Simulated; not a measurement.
## TiRh: the effect of strain

Crystal: TiRh.

```xyz
2
Lattice="2.9880 0.0000 0.0000 0.0000 2.9880 0.0000 0.0000 0.0000 3.2160" Properties=species:S:1:pos:R:3 pbc="T T T"
Rh    0.0000    0.0000    0.0000
Ti    1.4940    1.4940    1.6080
```

Alike in all runs:

| Quantity | Value |
| --- | --- |
| Program | unnamed code |
| Task | single point |
| Functional | PBEsol |
| Potentials or basis | built-in PAW |
| Cutoff | 420 eV (not typed: the program's choice for these potentials) |
| k mesh | 8 × 8 × 7 |
| Occupations | fermi-dirac, width 0.05 eV |
| Spin | no spin polarisation |
| Kind of strain | uniaxial |

```tsv
strain	pressure (GPa)
-0.04	1.6
-0.02	-2.8
-0.01	-4.9
0	-6.8
0.01	-8.6
0.02	?
0.04	-13.4
```

Question: What does the run with strain 0.02 give?

Answer: Pressure -10.3 GPa.

Worked out: A parabola through the other rows of the pressure, of slope -165 GPa per unit of strain there, gives -10.3 GPa, against the run's -10.3.

Caveats: the PAW data sets come from PBE, with cores solved anew for the run's functional, which leaves a small shift of forces and pressure.

Run times: 7 timed runs behind this (PBEsol single point; inputs of 2 atoms) needed 0.93 to 1.6 s of wall time each (median 1.1 s), on 2 threads of AMD EPYC 7R13 (Zen 3). The hosts were shared with other jobs. The program was a development build.
